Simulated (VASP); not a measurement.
Runs of VASP 6.6.1 on PbO (Litharge). Symmetry: P4/nmm, No. 129, tetragonal system. The conventional cell has a = 3.990 Å, b = 3.990 Å, c = 5.010 Å, α = 90.00°, β = 90.00°, γ = 90.00°. Pb (site symmetry 4mm) is surrounded by 4 O at 2.33 Å. Around O (site symmetry -4m2) lie 4 Pb at 2.33 Å. 

```csv
level,potentials or basis,gap on the mesh (eV),pressure (GPa),largest force (eV/Å)
PBE,"VASP PAW PBE potentials, release 64 (Pb_d, O)",1.16,3.0,0.03
PBEsol,"VASP PAW PBE potentials, release 64 (Pb_d, O)",1.10,-0.8,0.29
r2SCAN,"VASP PAW PBE potentials, release 64 (Pb_d, O)",(a),0.2,0.29
LDA,"VASP PAW LDA potentials, release 64 (Pb_d, O)",(b),(c),0.54
```

Alike in all rows: task band structure; no spin polarisation; cell as given; k mesh 8 × 8 × 6; cutoff (eV) 520; smearing gaussian 0.02 eV.

Problem. Estimate the missing entries.

Solution. (a) 1.46; (b) 1.09; (c) -3.4.

Caveats: spin-orbit coupling is left out, which as a rule narrows the gap of such compounds by several tenths of an eV; the PAW data sets were made with another functional, which shifts forces and pressure a little (some runs).

A k mesh can miss the band edges, and the runs leave out spin-orbit coupling on Pb.

Wall-clock times with 4 atoms in the input: LDA band structure, 1.8 min; PBE band structure, 1.9 min; PBEsol band structure, 1.9 min; r2SCAN band structure, 7.3 min. They ran on one MPI rank of Intel Xeon 6975P-C (Granite Rapids). Launch command: `mpirun -np 1 vasp_std > vasp.out`. This isn't a like-for-like benchmark. The hosts were shared, so the times are rough.
